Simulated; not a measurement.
Input of a run:

File input:

```
crystal:
  lattice:
    - [4.0620253061, 0.0, 0.0]
    - [-2.0310126531, 3.5178171059, 0.0]
    - [0.0, 0.0, 5.40910811]
  atoms:
    - { symbol: Ba, position: [0.0, 0.0, 0.0] }
    - { symbol: Si, position: [0.3333333333, 0.6666666667, 0.43576415] }
    - { symbol: Si, position: [0.6666666667, 0.3333333333, 0.56423585] }
hamiltonian:
  xc: { exchange: pbe, correlation: pbe, exx: { coeff: 0.25, omega: 0.2 } }
  pseudopotentials: { kind: paw }
kpoints:
  mp_grid: { grid: [4, 4, 3] }
scf:
  occupations: { method: fermi_dirac, width: 0.05 }
output:
  forces: true
  stress: true
  eigenvalues: true
  write_density: true
  write_potential: true
  elf: true
  volumetric_format: npy
```

**Question.** Estimate the pressure.

**Answer.** -1.2 GPa.

**Question.** Predict the largest force.

**Answer.** 0.030 eV/Å.

Stress tensor (GPa, compression positive):
```
-0.70  0.00  0.00
 0.00 -0.70  0.00
 0.00  0.00 -2.07
```

Caveat: the k mesh is coarse (spacing up to 0.45 Å⁻¹), so the values aren't converged, least of all with exact exchange; the PAW data sets come from PBE, with cores solved anew for the run's functional, which leaves a small shift of forces and pressure; the thresholds are loose for stress. The run has no spin-orbit coupling, so splittings on Ba are missing.

Time and hardware: a run of the calculation behind this (3 atoms in its input) took 15 s of wall time on 2 threads of Arm Neoverse V1, with a peak memory of 0.82 GiB. Launch command: `dft run input.yaml --threads 2 --pin off --max-ram 5632MiB --backend cpu --events-out ev --progress --plain --runs-dir out`. The host was shared, so the time is rough. The program was a development build.
